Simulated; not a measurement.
SiS2 — quadrupolar parameters

The cell is a structure deposited in the COD, whose atoms a relaxation with r2SCAN at fixed cell left in place.

```
CELL_PARAMETERS angstrom
-2.71000 2.71000 4.35900
2.71000 -2.71000 4.35900
2.71000 2.71000 -4.35900
ATOMIC_POSITIONS crystal
Si 0.00000 0.00000 0.00000
Si 0.75000 0.25000 0.50000
S 0.37500 0.35220 0.47720
S 0.64780 0.12500 0.02280
S 0.87500 0.89780 0.52280
S 0.10220 0.62500 0.97720
```

Atom numbers follow the list; atoms alike are taken as one site, whose name carries the number of the first.

The numbers come from a DFT calculation (r2SCAN, plane waves and PAW, scalar-relativistic, 500 eV cutoff, Γ-centred 9×9×9 k-points, Fermi–Dirac smearing 0.01 eV).

Conventions: |V_zz| ≥ |V_yy| ≥ |V_xx|, η = (V_xx − V_yy)/V_zz, C_Q = eQV_zz/h. Directions are in the Cartesian axes of the cell vectors above, for the atom listed; none is given where the gradient is under 0.02 or η is above 0.95.

```tsv
site	first atom	first shell	V_zz (10²¹ V/m²)	η	direction of V_zz (x, y, z)
Si	1	4 S at 2.13 Å	0.68	0.00	0.00 0.00 1.00
S	3	2 Si at 2.13 Å, angle 109°	-13.47	0.84	0.00 -0.62 0.79
```

An axis of threefold or higher order runs through Si, so V_zz lies along it and η is zero.

The relaxation (2 steps) took 2.2 min of wall time (2.1 min of CPU time) and 0.88 GiB at its peak, on 1 thread of Arm Neoverse V1 (aarch64; 8 cores open to the job, memory cap 3.0 GiB, no GPU), a shared host with a load of 1.1 a core.
